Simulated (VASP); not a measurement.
Input of a VASP 6.6.1 run:

run.py

```python
from ase import Atoms
from ase.calculators.vasp import Vasp
from ase.dft.bandgap import bandgap

atoms = Atoms(
    ['Pt', 'Pt', 'S', 'S'],
    cell=[[3.49446173, 0.0, 0.0], [0.0, 3.49446173, 0.0], [0.0, 0.0, 6.11629389]],
    scaled_positions=[[0.0, 0.5, 0.0], [0.5, 0.0, 0.5], [0.0, 0.0, 0.25], [0.0, 0.0, 0.75]],
    pbc=True,
)
calc = Vasp(
    directory='calc',
    xc='rpbe',
    pp='PBE',
    setups='recommended',
    pp_version='54',
    prec='Accurate',
    encut=520,
    ediff=1e-06,
    ismear=0,
    sigma=0.05,
    lreal=False,
    lasph=True,
    nelm=60,
    algo='Normal',
    isif=2,
    lwave=False,
    lcharg=False,
    kpts=[8, 8, 5],
    gamma=True,
    nbands=24,
)
atoms.calc = calc

print('energy (eV):', atoms.get_potential_energy())
print('free energy (eV):', atoms.get_potential_energy(force_consistent=True))
print('forces (eV/A):')
print(atoms.get_forces())
print('stress (eV/A^3, Voigt):', atoms.get_stress())
print('Fermi level (eV):', calc.get_fermi_level())
gap, top, bottom = bandgap(calc)
print('band gap (eV):', gap, 'from (spin, k, band)', top, 'to', bottom)
```

Potentials or basis: VASP PAW PBE potentials, release 54 (Pt, S).

The run is started by

```console
$ python run.py
```

**Question.** What does it give for the band gap on the k mesh?

**Answer.** 0.43 eV, direct.

**Question.** Predict the pressure.

**Answer.** 5.0 GPa.

Stress tensor (GPa, compression positive):
```
5.05 0.00 0.00
0.00 5.05 0.00
0.00 0.00 4.95
```

Caveat: the PAW data sets were made with another functional, which shifts forces and pressure a little; spin-orbit coupling is left out, which moves the levels of the heavy elements; an odd mesh through Γ misses points on the zone boundary, where band edges often lie.

Timing: the RPBE single point behind this (4 atoms in its input) took 34 s of wall time on one MPI rank of Intel Xeon 6975P-C (Granite Rapids). The host was shared, so the time is rough.
